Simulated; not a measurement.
Trial inputs on Cd

The reference input for the program (plane-wave DFT with PAW):

```yaml
crystal:
  lattice:
    - [1.6080291515, 0.9283960635, 2.44928741]
    - [-1.6080291515, 0.9283960635, 2.44928741]
    - [0.0, -1.856792127, 2.44928741]
  atoms:
    - { symbol: Cd, position: [0.0, 0.0, 0.0] }
basis:
  ecutwfc: 420
kpoints:
  mp_grid: { grid: [9, 9, 9] }
hamiltonian:
  xc: pbe
scf:
  occupations: { method: gaussian, width: 0.1 }
output:
  forces: true
  stress: true
  eigenvalues: true
```

Command:

```bash
dft run input.yaml --threads 1 --pin off --max-ram 1331MiB --backend cpu --events-out ev --progress --plain --runs-dir out
```

The run converges in 6 SCF iterations on 85 irreducible k-points: pressure 2.28 GPa, no gap.

These settings were drawn at random to show what each does; none of the numbers is a converged property of the crystal. Each trial's input is given as a difference from the reference's; energies are extrapolated to zero smearing where there is one, and pressure is positive in compression. Charged cells sit in a uniform background, and their pressures hang on that convention.

Trial 1:

```diff
 scf:
-  occupations: { method: gaussian, width: 0.1 }
+  occupations: { method: tetrahedron_uncorrected }
+  mixing: { algorithm: anderson, beta: 0.39, preconditioner: kerker_dos }
+  initial_density: { chi_scale: 0, normalization: atom }
+  convergence: { dr2_threshold: "1e-13 eV" }
+  max_iter: 91
+magnetization:
+  spin_polarized: true
```

The run converges in 17 SCF iterations on 85 irreducible k-points: energy 90.8 meV per atom above the reference, pressure 2.13 GPa, no gap, cell moment 0.00 μB. It warns that the printed bands weren't solved further after the SCF; that no starting moments were given; that the state wasn't tested for a lower one.

Trial 2 (volume scaled):

```diff
 crystal:
   lattice:
-    - [1.6080291515, 0.9283960635, 2.44928741]
-    - [-1.6080291515, 0.9283960635, 2.44928741]
-    - [0.0, -1.856792127, 2.44928741]
+    - [1.6395671417, 0.9466045306, 2.497324849]
+    - [-1.6395671417, 0.9466045306, 2.497324849]
+    - [0.0, -1.8932090612, 2.497324849]
 kpoints:
-  mp_grid: { grid: [9, 9, 9] }
+  mp_grid: { kspacing: 0.48 }
 scf:
-  occupations: { method: gaussian, width: 0.1 }
+  occupations: { method: tetrahedron, width: 0.05 }
+  eigensolver: { real_solve: false }
+  max_iter: 56
```

The run converges in 5 SCF iterations on 19 irreducible k-points: energy 44.4 meV per atom above the reference, pressure -1.70 GPa, no gap. It warns that the printed bands weren't solved further after the SCF; that the smearing width isn't read; that forces and stress under tetrahedra may miss the energy's slope.

Trial 3:

```diff
 basis:
-  ecutwfc: 420
+  ecutwfc: "19 Ha"
 kpoints:
-  mp_grid: { grid: [9, 9, 9] }
+  mp_grid: { grid: [3, 3, 3] }
 hamiltonian:
+  hubbard:
+    sites: [{ species: Cd, l: d, u_eff: 5.0 }]
+    projectors: ortho-atomic
 scf:
+  n_extra_bands: 0
+  mixing: { algorithm: broyden, ndim: 1, q_tf: 0.6 }
+  max_iter: 57
```

The program refuses the input:

```text
Error: inconsistent input (scf.n_extra_bands, scf.occupations.method): n_bands = 10 leaves no empty band above the 10 bands per channel that the deck's 20 electrons occupy, and the occupations search for the Fermi level (a smearing at a finite width, or tetrahedra): a level found among occupied bands alone can fill a metal as an insulator …
```

Next try, with these keys changed back:

```diff
 scf:
-  n_extra_bands: 0
```

The run converges in 8 SCF iterations on 6 irreducible k-points: pressure 5.51 GPa, gap on the sampled k-points 2.04 eV (the reference is a metal, so it comes from the sampling or the changed settings). Under a U the state reached may not be the lowest.

Trial 4:

```diff
 basis:
-  ecutwfc: 420
+  ecutwfc: "15 Ha"
 hamiltonian:
+  hubbard: { sites: [{ species: Cd, l: d, u_eff: 2.2 }] }
 scf:
+  n_extra_bands: 20
+  max_iter: 30
+  convergence: { dr2_threshold: "1e-10 eV" }
```

The run converges in 7 SCF iterations on 85 irreducible k-points: pressure 2.67 GPa, no gap. It warns that the cutoff lies under the recommended one, 420 eV for these potentials; that the count of filled bands differs between k-points.

Trial 5:

```diff
+total_charge: 0.5
 basis:
-  ecutwfc: 420
+  ecutwfc: "22 Ha"
 kpoints:
-  mp_grid: { grid: [9, 9, 9] }
+  mp_grid: { grid: [7, 3, 3] }
 hamiltonian:
-  xc: pbe
+  xc: blyp
 scf:
-  occupations: { method: gaussian, width: 0.1 }
+  occupations: { method: fermi_dirac, width: "600 K" }
+  max_iter: 100
+  self_checks: high
```

The run converges in 8 SCF iterations on 22 irreducible k-points: pressure 5.88 GPa (with the neutralising background of the charged cell), no gap. It warns that the mesh lowers the symmetry.

Trial 6:

```diff
 crystal:
   atoms:
-    - { symbol: Cd, position: [0.0, 0.0, 0.0] }
+    - { symbol: Cd, position: [0.0, 0.0, 0.0], spin: 0.1 }
 kpoints:
+  band_path: { path: [VBM, CBM], npoints: 5 }
 scf:
+  lower_state_search: "off"
 output:
+  populations: true
+magnetization:
+  spin_polarized: true
```

The run converges in 11 SCF iterations on 85 irreducible k-points: the reference's energy to 0.01 meV per atom, pressure 2.28 GPa, no gap, cell moment 0.00 μB. It warns that the starting moments were lost; that the state wasn't tested for a lower one.

Wall times, where recorded: BLYP single point, 1.4 s; PBE+U single point (2 runs), 0.49 to 4 s each; PBE single point (4 runs), 0.75 to 15 s each. They ran on one thread (processor not recorded). The times give a sense of scale, and aren't a controlled comparison. The program was a development build.
